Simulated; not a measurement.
**LaAg under changes of volume**

One of the cells (26.579 Å³/atom); the others are scaled copies at fixed shape and fractional positions:

```
CELL_PARAMETERS angstrom
3.76000 0.00000 0.00000
0.00000 3.76000 0.00000
0.00000 0.00000 3.76000
ATOMIC_POSITIONS crystal
La 0.50000 0.50000 0.50000
Ag 0.00000 0.00000 0.00000
```

- Program: an electronic-structure code
- Functional: PBE
- Potentials or basis: built-in PAW
- Cutoff: 420 eV (not typed: the program's choice for these potentials)
- k mesh: 7 × 7 × 7
- Occupations: fermi-dirac, width 0.05 eV
- Spin: no spin polarisation

| volume (Å³/atom) | energy over the lowest point (meV/atom) | pressure (GPa) |
| --- | --- | --- |
| 24.984 | ? | ? |
| 25.516 | 43.49 | 5.9 |
| 26.047 | 26.34 | 4.5 |
| 26.579 | 13.86 | 3.1 |
| 27.110 | 5.59 | 1.9 |
| 27.642 | 1.09 | 0.9 |
| 28.173 | 0.00 | -0.1 |

Q: What does the run at 24.984 Å³/atom give?

A: Energy over the lowest point 65.82 meV/atom; pressure 7.6 GPa.

Worked out: A Birch-Murnaghan fit of order 3 (a polynomial in V^(-2/3)) to the other rows has its minimum at 28.09 Å³/atom with B0 = V·E''(V) = 49 GPa and B' = 4.6. It gives 65.89 meV/atom at 24.984 Å³/atom, against the run's 65.82, and -dE/dV = 7.6 GPa, against 7.6.

Energies are extrapolated to zero smearing.

Time and hardware: 7 timed runs behind this (PBE single point; inputs of 2 atoms) took 1.2 to 1.6 s of wall time each (median 1.2 s), on 2 threads of Intel Xeon at 2.7 GHz. Launch command: `dft run input.yaml --threads 2 --pin off --max-ram 5120MiB --backend cpu --events-out ev --progress --plain --runs-dir out`. The hosts were shared, so the times are rough. The program was a development build.
